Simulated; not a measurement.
A run of the program:

input.yaml

```yaml
crystal:
  lattice:
    - [4.9149661767, 0.0, 0.0]
    - [-2.4574830884, 4.2564855678, 0.0]
    - [0.0, 0.0, 5.43130114]
  atoms:
    - { symbol: Si, position: [0.46891141, 0.0, 0.3333333333] }
    - { symbol: Si, position: [0.0, 0.46891141, 0.6666666667] }
    - { symbol: Si, position: [0.53108859, 0.53108859, 0.0] }
    - { symbol: O, position: [0.85582882, 0.58660571, 0.8817756867] }
    - { symbol: O, position: [0.73077689, 0.14417118, 0.5484423533] }
    - { symbol: O, position: [0.41339429, 0.26922311, 0.21510902] }
    - { symbol: O, position: [0.14417118, 0.73077689, 0.4515576467] }
    - { symbol: O, position: [0.58660571, 0.85582882, 0.1182243133] }
    - { symbol: O, position: [0.26922311, 0.41339429, 0.78489098] }
hamiltonian:
  xc: lda
  pseudopotentials: { kind: paw }
kpoints:
  mp_grid: { grid: [6, 6, 5] }
scf:
  occupations: { method: fermi_dirac, width: 0.05 }
output:
  forces: true
  stress: true
  eigenvalues: true
relax:
  f_tol: 0.01
  max_steps: 40
  cell: { stress_tol: 0.05 }
```

Potentials or basis: built-in PAW.

Command:

```sh
$ dft run input.yaml --threads 4 --pin off --max-ram 11264MiB --backend cpu --events-out ev --progress --plain --runs-dir out
```

Hardware: 4 threads of Arm Neoverse V1, on a shared host.

Question: Estimate the wall time of this run.

Answer: Run time: 24 s on 4 threads of Arm Neoverse V1, with other jobs on the host, peak memory 0.4 GiB. Counts: scf iterations 42, plane waves 2171, k points 27, bands 33, ion steps 8.
